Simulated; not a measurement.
Input of a run:

File input.yaml:

```yaml
crystal:
  lattice:
    - [3.377, 0.0, 0.0]
    - [-1.6885, 2.9245677886, 0.0]
    - [0.0, 0.0, 5.817]
  atoms:
    - { symbol: Al, position: [0.6666666667, 0.3333333333, 0.6227] }
    - { symbol: Al, position: [0.3333333333, 0.6666666667, 0.3773] }
    - { symbol: Mg, position: [0.0, 0.0, 0.0] }
    - { symbol: C, position: [0.6666666667, 0.3333333333, 0.2654] }
    - { symbol: C, position: [0.3333333333, 0.6666666667, 0.7346] }
hamiltonian:
  xc: r2scan
  pseudopotentials: { kind: paw }
kpoints:
  mp_grid: { grid: [9, 9, 5] }
scf:
  occupations: { method: fermi_dirac, width: 0.05 }
output:
  forces: true
  stress: true
  eigenvalues: true
relax:
  f_tol: 0.01
  max_steps: 40
  cell: { stress_tol: 0.05 }
```

Potentials or basis: built-in PAW.

Launch:

```sh
$ dft run input.yaml --threads 2 --pin off --max-ram 5632MiB --backend cpu --events-out ev --progress --plain --runs-dir out
```

Q: Predict the space group after relaxing (to 0.05 Å).

A: P-3m1 (No. 164).

Q: Predict the relaxed volume.

A: 11.40 Å³/atom.

Step by step:
```
step  energy change (eV)  largest force (eV/Å)  volume (Å³)
   1              0.0000                3.1222        57.45
   2             -0.3561                1.0014        56.42
   3             -0.4566                0.5516        56.83
   4             -0.4958                0.1959        56.96
   5             -0.5010                0.0264        56.97
   6             -0.5011                0.0005        56.99
   7             -0.5010                0.0004        56.99
```

Caveat: odd divisions of the mesh miss points on the zone boundary, where band edges often lie, so the gap on the mesh can be too wide; the plane-wave basis is chosen anew once the cell has moved, so the energies of steps on either side of that aren't comparable; the PAW data sets come from PBE, with cores solved anew for the run's functional, which leaves a small shift of forces and pressure.

Cost: the r2SCAN cell relaxation behind this (5 atoms in its input) needed 30 s of wall time on 2 threads of Intel Xeon Platinum 8259CL (Skylake/Cascade Lake), with a peak memory of 0.55 GiB. The host was shared, and the program was a development build.
